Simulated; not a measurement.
Molecular dynamics on a 2×2×2 supercell (16 atoms) of HgTe (Fm-3m), relaxed with r2SCAN+rVV10. Forces come from PBEsol: a Langevin thermostat at fixed volume, 200 K, steps of 3 fs. Spin polarisation is off, nuclei are classical, and the run is far too short for thermal averages.

```yaml
crystal:
  lattice:
    - [0.0, 6.0408028102, 6.0408028102]
    - [6.0408028102, 0.0, 6.0408028102]
    - [6.0408028102, 6.0408028102, 0.0]
  atoms:
    - { symbol: Hg, position: [0.0, 0.0, 0.0] }
    - { symbol: Te, position: [0.25, 0.25, 0.25] }
    - { symbol: Hg, position: [0.0, 0.0, 0.5] }
    - { symbol: Te, position: [0.25, 0.25, 0.75] }
    - { symbol: Hg, position: [0.0, 0.5, 0.0] }
    - { symbol: Te, position: [0.25, 0.75, 0.25] }
    - { symbol: Hg, position: [0.0, 0.5, 0.5] }
    - { symbol: Te, position: [0.25, 0.75, 0.75] }
    - { symbol: Hg, position: [0.5, 0.0, 0.0] }
    - { symbol: Te, position: [0.75, 0.25, 0.25] }
    - { symbol: Hg, position: [0.5, 0.0, 0.5] }
    - { symbol: Te, position: [0.75, 0.25, 0.75] }
    - { symbol: Hg, position: [0.5, 0.5, 0.0] }
    - { symbol: Te, position: [0.75, 0.75, 0.25] }
    - { symbol: Hg, position: [0.5, 0.5, 0.5] }
    - { symbol: Te, position: [0.75, 0.75, 0.75] }
kpoints:
  mp_grid: { grid: [2, 2, 2] }
hamiltonian:
  xc: pbesol
scf:
  occupations: { method: fermi_dirac, width: 0.02 }
md:
  ensemble: nvt_langevin
  temperature: 200
  timestep: 3.0
  n_steps: 30
  initial_velocities: maxwell_boltzmann
  seed: 2978
```

Command: `dft run input.yaml --threads 4 --pin off --max-ram 3686MiB --backend cpu --events-out ev --progress --plain --runs-dir out`. It ended after 7.6 min on 4 threads of Arm Neoverse N1 (shared host), load about 0.9 per core; peak host memory 2.1 GiB.

```tsv
step	t (fs)	T (K)	free energy F from step 0 (meV/atom)	kinetic energy (meV/atom)	largest force (eV/Å)
0	0	188	0.0	24.2	0.00
1	3	175	0.0	22.6	0.04
2	6	178	0.0	23.0	0.07
3	9	179	0.0	23.1	0.11
4	12	180	0.0	23.3	0.14
5	15	194	0.0	25.1	0.16
6	18	182	0.1	23.5	0.18
7	21	188	0.1	24.3	0.20
8	24	159	0.1	20.6	0.22
9	27	158	0.2	20.4	0.24
10	30	187	0.2	24.1	0.26
11	33	190	0.3	24.6	0.27
12	36	173	0.4	22.4	0.29
13	39	171	0.4	22.1	0.30
14	42	166	0.4	21.5	0.32
15	45	186	0.4	24.0	0.32
16	48	181	0.3	23.4	0.33
17	51	181	0.3	23.5	0.34
18	54	183	0.3	23.7	0.35
19	57	155	0.3	20.1	0.36
20	60	169	0.2	21.9	0.38
21	63	155	0.0	20.0	0.40
22	66	149	-0.2	19.3	0.41
23	69	160	-0.3	20.6	0.43
24	72	174	-0.4	22.5	0.45
25	75	172	-0.5	22.2	0.46
26	78	177	-0.7	22.9	0.48
27	81	162	-0.8	21.0	0.49
28	84	168	-1.0	21.8	0.50
```

The temperature starts at 188 K, is lowest at step 22 (149 K, 66 fs) and ends at 168 K. By the last step the atoms have moved 0.12 Å in the root mean square, the drift of the whole cell taken out, 0.21 Å at most. The job's limit cut the run after 28 of 30 steps.

Positions (Å) and forces (eV/Å) at step 28:
```
Hg  -0.083   0.021  -0.007     0.135  -0.003  -0.018
Te   2.938   2.830   3.043     0.129  -0.199   0.050
Hg   3.057   3.025   0.031    -0.073   0.157  -0.020
Te   5.969   6.015   3.004    -0.001   0.209  -0.294
Hg   3.010  -0.092   3.108     0.081   0.225  -0.287
Te   6.028   3.027   5.976    -0.224  -0.075  -0.281
Hg   6.054   3.066   2.995     0.025  -0.273   0.191
Te   8.945   6.138   6.039    -0.233  -0.143   0.214
Hg   0.069   2.942   3.054    -0.275   0.129  -0.080
Te   3.125   6.145   5.982     0.254  -0.243  -0.124
Hg   3.114   6.077   2.886    -0.375  -0.049   0.331
Te   6.107   9.094   6.136    -0.065   0.067   0.214
Hg   2.995   3.117   6.043     0.167   0.071  -0.024
Te   6.097   5.922   9.135     0.349  -0.014   0.033
Hg   6.043   6.034   5.989    -0.117   0.043   0.193
Te   9.106   9.168   9.058     0.222   0.097  -0.098
```
